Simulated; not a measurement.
The system is ZnCdSe2.

```
Cd Se Zn
1.0
     4.15045    0.00000    0.00000
     0.00000    4.15045    0.00000
     0.00000    0.00000    5.96197
Cd Se Zn
1 2 1
Direct
  0.00000 0.00000 0.00000
  0.50000 0.00000 0.27392
  0.00000 0.50000 0.72608
  0.50000 0.50000 0.50000
```

The cell comes from a database or a generator and needn't be the stable form of this composition.

Base run:

| Quantity | Value |
| --- | --- |
| Program | unnamed code |
| Functional | r2SCAN |
| Potentials or basis | built-in PAW |
| Cutoff | 500 eV (not typed: the program's choice for these potentials) |
| k mesh | 5 × 5 × 4 |
| Occupations | fermi-dirac, width 0.05 eV |
| Spin | no spin polarisation |

Its results: band gap on the k mesh 1.30 eV, direct; pressure -0.1 GPa; largest force 0.009 eV/Å.

Task: The run is repeated on the same cell with these changes: functional from r2SCAN to PBE; cutoff from 500 eV (not typed: the program's choice for these potentials) to 420 eV (not typed: the program's choice for these potentials). What comes out?

Result: Band gap on the k mesh 0.78 eV, direct; pressure 1.7 GPa; largest force 0.033 eV/Å.

r2SCAN gives the wider gap, since meta-GGAs in the generalised Kohn-Sham scheme recover part of the derivative discontinuity.

Caveats: the PAW data sets come from PBE, with cores solved anew for the run's functional, which leaves a small shift of forces and pressure (some runs).

Wall time of the runs with 4 atoms in the input: PBE band structure, 25 s; r2SCAN band structure, 31 s. They ran on 2 threads of Intel Xeon Platinum 8259CL (Skylake/Cascade Lake). Launch command: `dft run input.yaml --threads 2 --pin off --max-ram 5632MiB --backend cpu --events-out ev --progress --plain --runs-dir out`. This isn't a like-for-like benchmark. The hosts were shared, so the times are rough. The program was a development build.
